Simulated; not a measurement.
TaCuN2:

```
Ta Cu N
1.0
     1.56800    0.90529    5.81267
    -1.56800    0.90529    5.81267
     0.00000   -1.81057    5.81267
Ta Cu N
1 1 2
Cartesian
  0.0000 0.0000 8.7190
  0.0000 0.0000 0.0000
  0.0000 0.0000 15.3629
  0.0000 0.0000 2.0751
```

Base run:

* Program: an electronic-structure code
* Functional: PBEsol
* Potentials or basis: all-electron LAPW, scalar-relativistic
* Cutoff: 414 eV (chosen from the basis error)
* Basis error allowed: 0.002 eV/atom
* k mesh: 8 × 8 × 8
* Occupations: fermi-dirac, width 0.05 eV
* Spin: no spin polarisation

Its results: band gap on the k mesh 0.89 eV, indirect (least direct gap 1.40 eV); pressure 17.3 GPa; largest force 6.384 eV/Å.

**Question.** The run is repeated on the same cell with these changes: potentials or basis from all-electron LAPW, scalar-relativistic to all-electron LAPW, relativistic spinors; spin from no spin polarisation to spin-orbit coupling, no magnetisation. What comes out?

**Answer.** Band gap on the k mesh 0.80 eV, indirect (least direct gap 1.39 eV); pressure 17.0 GPa; largest force 6.357 eV/Å.

Spin-orbit coupling splits the band edges, which narrows the gap.

Caveats: forces of over 1 eV/Å show positions far from the minimum, so gaps and moduli don't describe the material at rest; spin-orbit coupling is left out, which moves the levels of the heavy elements (some runs).

A k mesh can miss the band edges.

Wall time of the runs with 4 atoms in the input: PBEsol band structure, 46 s; PBEsol band structure with spin-orbit coupling, 8.9 min. They ran on 2 threads of Arm Neoverse V2. Launch command: `dft run input.yaml --threads 2 --pin off --max-ram 8192MiB --backend cpu --events-out ev --progress --plain --runs-dir out`. This isn't a like-for-like benchmark. The hosts were shared, so the times are rough. The program was a development build.
